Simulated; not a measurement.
This run on CsFeF3 needs a look.

The input input.yaml:

```yaml
crystal:
  lattice:
    - [4.31177, 0.0, 0.0]
    - [0.0, 4.31177, 0.0]
    - [0.0, 0.0, 4.31177]
  atoms:
    - { symbol: Cs, position: [0.0, 0.0, 0.0] }
    - { symbol: Fe, position: [0.5, 0.5, 0.5] }
    - { symbol: F, position: [0.5, 0.0, 0.5] }
    - { symbol: F, position: [0.5, 0.5, 0.0] }
    - { symbol: F, position: [0.0, 0.5, 0.5] }
hamiltonian:
  xc: pbe
  pseudopotentials: { kind: paw }
magnetization:
  spin_polarized: many
  initial_magnetization: 0.0
  spin_locking: { lock_magnetization: hard }
kpoints:
  mp_grid: { grid: [5, 5, 5] }
scf:
  occupations: { method: fermi_dirac, width: 0.05 }
  max_iter: 100
output:
  forces: true
  stress: true
  eigenvalues: true
```

Potentials or basis: built-in PAW.

Launch:

```bash
$ dft run input.yaml --threads 2 --pin off --max-ram 5632MiB --backend cpu --events-out ev --progress --plain --runs-dir out
```

Output:

```text
Error: YAML parse error: error: line 16 column 19: invalid boolean (strict mode expects true/false)
  --> <input>:16:19
   |
14 |   pseudopotentials: { kind: paw }
15 | magnetization:
16 |   spin_polarized: many
   |                   ^ invalid boolean (strict mode expects true/false)
17 |   initial_magnetization: 0.0
18 |   spin_locking: { lock_magnetization: hard }
   |
```

Task: What happened, and what is wrong with the input?

Result: The program refused the input. The input holds a flaw that was put in on purpose: a value of the wrong type (magnetization.spin_polarized = many).

A sound run on the same cell differs in these lines of the main input:
```diff
@@ -16 +16 @@
-  spin_polarized: many
+  spin_polarized: true
@@ -23 +23 @@
-  max_iter: 100
+  lower_state_search: "off"
```
